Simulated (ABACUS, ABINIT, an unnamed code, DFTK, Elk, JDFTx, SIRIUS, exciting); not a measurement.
The band gap of MgSe

Symmetry: Fm-3m, No. 225, cubic system. Conventional cell: a = 5.451 Å, b = 5.451 Å, c = 5.451 Å, α = 90.00°, β = 90.00°, γ = 90.00°. Around Se (site symmetry m-3m) lie 6 Mg at 2.73 Å. Mg (site symmetry m-3m) is surrounded by 6 Se at 2.73 Å.

```tsv
rung	level	program and potentials	cutoff (eV)	k mesh	task	core time	chip	band gap (eV)	notes
GGA	PBEsol	unnamed code, all-electron LAPW, inner shells corrected to Dirac's equation	-	8 × 8 × 8	band structure	7.4 s	Arm Neoverse V1	1.77	-
LDA	LDA	Elk, all-electron APW+lo	-	8 × 8 × 8	band structure	-	AMD EPYC 7R13 Zen 3	1.66	-
LDA	LDA	ABACUS, PseudoDojo NC SR 0.4.1 LDA standard, plane waves	1184	6 × 6 × 6	single point	-	Intel Xeon Platinum 8488C Sapphire Rapids	(a)	13 valence electrons an atom on average
GGA	PBEsol	Elk, all-electron APW+lo	-	8 × 8 × 8	band structure	-	AMD EPYC 7R13 Zen 3	1.78	-
GGA	PBE	ABINIT, PseudoDojo NC SR PBE v0.4.1 standard	1088	6 × 6 × 6	single point	-	Arm Neoverse V2	1.81	13 valence electrons an atom on average
LDA	LDA	JDFTx, SG15-PBE-1.2 with smoothed tails	1088	4 × 4 × 4	single point	-	Arm Neoverse V2	1.43	coarse mesh; potentials made for PBE; 8 valence electrons an atom on average
GGA	PBEsol	ABACUS, PseudoDojo NC SR 0.4.1 PBEsol standard, plane waves	1184	8 × 8 × 8	single point	-	AMD EPYC 7R43 Zen 3	1.77	13 valence electrons an atom on average
GGA	PBEsol	SIRIUS, all-electron FP-LAPW, apw+lo standard	-	8 × 8 × 8	single point	-	Arm Neoverse V1	1.78	-
GGA	PBE	DFTK, PseudoDojo SR PBE 0.4.1 standard (PBE)	1170	8 × 8 × 8	single point	-	Intel Xeon 6975P-C Granite Rapids	(b)	13 valence electrons an atom on average
GGA	PBEsol	exciting, all-electron LAPW+lo, shipped species files, valence relativity iora*	-	8 × 8 × 8	single point	-	Arm Neoverse V2	1.78	-
hybrid	PBE-EpsX	ABINIT, SG15 NC PBE v1.2	871	6 × 6 × 6	single point	-	Arm Neoverse V2	2.75	coarse mesh; potentials made for PBE; 8 valence electrons an atom on average; exact-exchange share 1/ε∞
```

Times are single runs on shared hosts, so they are rough. All rows: no spin polarisation. Gaps are the least found on the k mesh or the band path, and a mesh can miss the band edges. The cell comes from a database and isn't always the measured one. Meshes differ between rows, which moves values too. All levels ran on this one cell, unrelaxed unless noted. Meshes are those of the run's cell of 2 atoms unless a note names another. Runs on faulty files, with rough fits or with known faults for this quantity aren't shown. No row holds spin-orbit coupling.

Question: Estimate the values left out from the other rows.

Answer: (a) 1.65 eV; (b) 1.82 eV.
